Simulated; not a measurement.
# CuCl: the cost of one run

Computed with an electronic-structure code (DFT PBE, scalar-relativistic, unless a step's input says otherwise).

### Step 1. The system as given

It takes space group F-43m (No. 216, cubic). The conventional cell has a = 5.420 Å, b = 5.420 Å, c = 5.420 Å, α = 90.00°, β = 90.00°, γ = 90.00°. Cu (site symmetry -43m) has 4 Cl at 2.35 Å as nearest neighbours. Cl (site symmetry -43m) has 4 Cu at 2.35 Å as nearest neighbours.

Coordinates:

```cif
data_structure
_symmetry_space_group_name_H-M 'F-43m'
_symmetry_Int_Tables_number 216
_cell_length_a 5.4202
_cell_length_b 5.4202
_cell_length_c 5.4202
_cell_angle_alpha 90.000
_cell_angle_beta 90.000
_cell_angle_gamma 90.000
_cell_volume 159.24
loop_
_atom_site_label
_atom_site_type_symbol
_atom_site_symmetry_multiplicity
_atom_site_Wyckoff_symbol
_atom_site_fract_x
_atom_site_fract_y
_atom_site_fract_z
_atom_site_occupancy
Cu1 Cu 4 a 0.00000 0.00000 0.00000 1
Cl1 Cl 4 c 0.25000 0.25000 0.25000 1
```

The file gives the conventional cell by its symmetry; the runs use the cell typed in the input.

Atoms are numbered in the order of the input: Cu1, Cl2.

### Step 2. The deformed structure

Space group F-43m before, I-4m2 after.

### Step 3. Full-potential LAPW

input.yaml reads:

```yaml
crystal:
  lattice:
    - [0.0, 2.737201, 2.7101]
    - [2.737201, 0.0, 2.7101]
    - [2.737201, 2.737201, 0.0]
  atoms:
    - { symbol: Cu, position: [0.0, 0.0, 0.0] }
    - { symbol: Cl, position: [0.75, 0.75, 0.75] }
kpoints:
  mp_grid: { grid: [11, 11, 11] }
  band_path:
    path:
      - [0.0, 0.0, 0.0]
      - [0.0, 0.5, 0.5]
      - [0.25, 0.75, 0.5]
      - [0.0, 0.5, 0.0]
      - [0.0, 0.0, 0.0]
      - [0.5, 0.5, 0.0]
      - [0.3775125, 0.6224875, 0.0]
      - [-0.3775125, 0.3775125, 0.0]
      - [0.0, 0.0, 0.0]
    npoints: 5
scf:
  occupations: { method: fermi_dirac, width: 0.03 }
hamiltonian:
  xc: pbe
  pseudopotentials: { kind: all_electron, lapw: { basis_error: 0.00025 } }
output:
  forces: true
  stress: true
  eigenvalues: true
```

Command:

```console
> dft run input.yaml --threads 1 --pin off --max-ram 3072MiB --backend cpu --events-out ev --progress --plain --runs-dir out
```

Q: Estimate wall time and peak memory on 1 thread of Arm Neoverse V1, shared host.

About 74 s, with a peak of 0.52 GiB.
